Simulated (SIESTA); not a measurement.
## In: equation of state with LDA

Crystal: In.

```
In
1.0
     3.33548    0.00000    0.00000
    -1.66774    2.88861    0.00000
     0.00000    0.00000    5.50914
In
2
Direct
  0.66667 0.33333 0.75000
  0.33333 0.66667 0.25000
```

This isn't the form of In at room conditions, which is tetragonal.

```json
{
  "Program": "SIESTA 5.4.2",
  "Task": "equation of state",
  "Functional": "LDA",
  "Potentials or basis": "PseudoDojo 0.4 standard (LDA files)",
  "Basis": "DZP (energy shift 0.003 Ry; two zetas on semicore shells)",
  "Grid cutoff": "500 Ry",
  "Energy shift": "0.003 Ry",
  "k mesh": "9 × 9 × 5",
  "Occupations": "fermi-dirac, width 0.05 eV",
  "Spin": "no spin polarisation"
}
```

| Item | Value |
| --- | --- |
| Equilibrium volume | 24.93 Å³/atom (rough: see the caveat) |
| Bulk modulus at fixed shape and positions | 49 GPa (rough) |

Energy against volume, from the lowest point:
```tsv
volume (Å³/atom)	energy (meV/atom)
24.948	0.00
25.478	1.68
26.009	6.42
26.540	13.68
27.071	23.09
27.602	34.32
28.133	47.26
```

All runs of the series together: 5.2 min on 1 thread of Intel(R) Xeon(R) 6975P-C (Granite Rapids) (shared host).

Caveat: the minimum lies near or beyond the end of the volumes run; the cell was scaled at fixed shape and fractional positions, which overstates the stiffness of a crystal with free parameters, most of all of layers and chains; the basis of atomic orbitals isn't converged, which shifts pressures, moduli and gaps.
